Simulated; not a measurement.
Debugging a convergence test of the plane-wave cutoff of GaAs, space group P6_3mc (the Python package of the program (0.2.0)).

`run_ecut.py`
```python
"""Cutoff test for GaAs."""

import dft

gaas = (
    dft.Lattice.from_parameters(3.99359, 3.99359, 6.586109, alpha=90.0, beta=90.0, gamma=120.0)
    .atom("Ga", (1 / 3, 2 / 3, 0.999984))
    .atom("Ga", (2 / 3, 1 / 3, 0.499984))
    .atom("As", (1 / 3, 2 / 3, 0.374016))
    .atom("As", (1 / 3, 2 / 3, 0.999984))
)

setup = (
    gaas.calculation()
    .kpoints(6, 6, 4)
    .functional(dft.Functional.PBE)
    .occupations("fixed")
    .scf(max_iterations=85)
    .band_table()
)

rows = []
for value in [300, 350, 400, 450]:
    r = setup.basis(value).run(threads=1, pin="off").report
    rows.append((value, r["free_energy_ev"] / len(r["lattice"]["sites"]), r["n_iterations"], r["gap_by_band_count_ev"], r["n_pw"]))

print(" cutoff (eV)   F/atom (eV)    iterations  gap by band count (eV)   plane waves")
for row in rows:
    print(f"{str(row[0]):>12s}  {row[1]:12.5f}  {row[2]:12d}  {row[3]:22.3f}  {row[4]:12d}")

# the last row is the reference
for row in rows[:-1]:
    shift = 1000 * (row[1] - rows[-1][1])
    print(f"{row[0]}: {shift:+.2f} meV/atom" + ("  (within 1 meV)" if abs(shift) < 1 else ""))
```

`python run_ecut.py` gives:
```text
Traceback (most recent call last):
  File "run_ecut.py", line 24, in <module>
    r = setup.basis(value).run(threads=1, pin="off").report
        ~~~~~~~~~~~~~~~~~~~~~~^^^^^^^^^^^^^^^^^^^^^^
  ...
dft.RefusalError: atoms 0 (Ga) and 3 (As) coincide: fractional positions [0.3333333333333333, 0.6666666666666666, 0.999984] and [0.3333333333333333, 0.6666666666666666, 0.999984] are 0.00e0 Å apart, within the symmetry tolerance 1e-5 (fractional) on every axis — remove the duplicate or separate the sites (indices count the expanded atom list at the failing check: the typed cell's during the `space_group:` round-trip, otherwise the final one with `supercell:` and `defects:` applied)
```
(Library frames cut from the traceback.)

Why does it end like this?

The fault: two atoms stand on one site, or all but. Mended:

```diff
--- before
+++ after
@@ -9,3 +9,3 @@
     .atom("As", (1 / 3, 2 / 3, 0.374016))
-    .atom("As", (1 / 3, 2 / 3, 0.999984))
+    .atom("As", (2 / 3, 1 / 3, 0.874016))
 )
```

The mended script runs so:

```console
$ python run_ecut.py
DeckWarning: basis.ecutwfc = 300 eV is below the records' recommended 420 eV, and the density's cutoff is lower with it unless basis.ecutrho_ratio is high enough to keep the records' density cutoff: compare with a run at a higher cutoff
DeckWarning: basis.ecutwfc = 350 eV is below the records' recommended 420 eV, and the density's cutoff is lower with it unless basis.ecutrho_ratio is high enough to keep the records' density cutoff: compare with a run at a higher cutoff
DeckWarning: basis.ecutwfc = 400 eV is below the records' recommended 420 eV, and the density's cutoff is lower with it unless basis.ecutrho_ratio is high enough to keep the records' density cutoff: compare with a run at a higher cutoff
 cutoff (eV)   F/atom (eV)    iterations  gap by band count (eV)   plane waves
         300   -4319.81209             7                   0.461          1099
         350   -4319.89834             8                   0.465          1317
         400   -4319.90397             6                   0.468          1677
         450   -4319.90484             6                   0.468          1967
300: +92.75 meV/atom
350: +6.49 meV/atom
400: +0.87 meV/atom  (within 1 meV)
```
(Warnings from the package without file and line.)

What to keep in mind:
- Semilocal gaps usually lie well under measured ones.
- This cell is a computed structure, which may not be the phase found in nature.
- Gaps and levels are Kohn-Sham values on a finite set of k-points, without spin-orbit coupling.
- Shifts are counted from the last row, which is itself no proven limit.
- Processor time in the engine: 13 s on 1 thread of Intel(R) Xeon(R) Processor @ 2.30GHz, on a shared host, peak memory 0.52 GiB.
